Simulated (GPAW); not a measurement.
Crystal: SrFeO3.

```
CELL_PARAMETERS angstrom
3.82881 0.00000 0.00000
0.00000 3.82881 0.00000
0.00000 0.00000 3.82881
ATOMIC_POSITIONS crystal
Sr 0.00000 0.00000 0.00000
Fe 0.50000 0.50000 0.50000
O 0.50000 0.50000 0.00000
O 0.50000 0.00000 0.50000
O 0.00000 0.50000 0.50000
```

The cell is a database's computed one.

Base run:

```yaml
Program: GPAW 26.7.0
Functional: PBEsol
Potentials_or_basis: PAW data sets generated in the run's folder for this functional
Cutoff: 800 eV
Basis: pw
k_mesh: 6 × 6 × 6
Occupations: fermi-dirac, width 0.05 eV
Spin: collinear spin, ferromagnetic start
Starting_moments: "[0.0, 3.0, 0.0, 0.0, 0.0] μB"
Hubbard_terms: Fe d U = 3 eV
```

Its results: pressure 2.5 GPa; net moment 4.07 μB per cell; site moments Sr +0.01; Fe +3.60; O +0.08 μB.

**Question.** The run is repeated on the same cell with these changes: hubbard terms from Fe d U = 3 eV to Fe d U = 1 eV. What comes out?

**Answer.** Pressure -0.6 GPa; net moment 3.83 μB per cell; site moments Sr +0.01; Fe +3.19; O +0.12 μB.

Caveats: a cell with one magnetic atom can't hold antiferromagnetic order, which such compounds often take.

Not every run made on this cell is shown here.

Of two timed runs behind this (PBEsol+U band structure; inputs of 5 atoms), the shorter took 6.1 min of wall time and the longer 6.3 min, on one thread of Intel Xeon at 2.5 GHz (Skylake/Cascade Lake). The hosts were shared, so the times are rough.
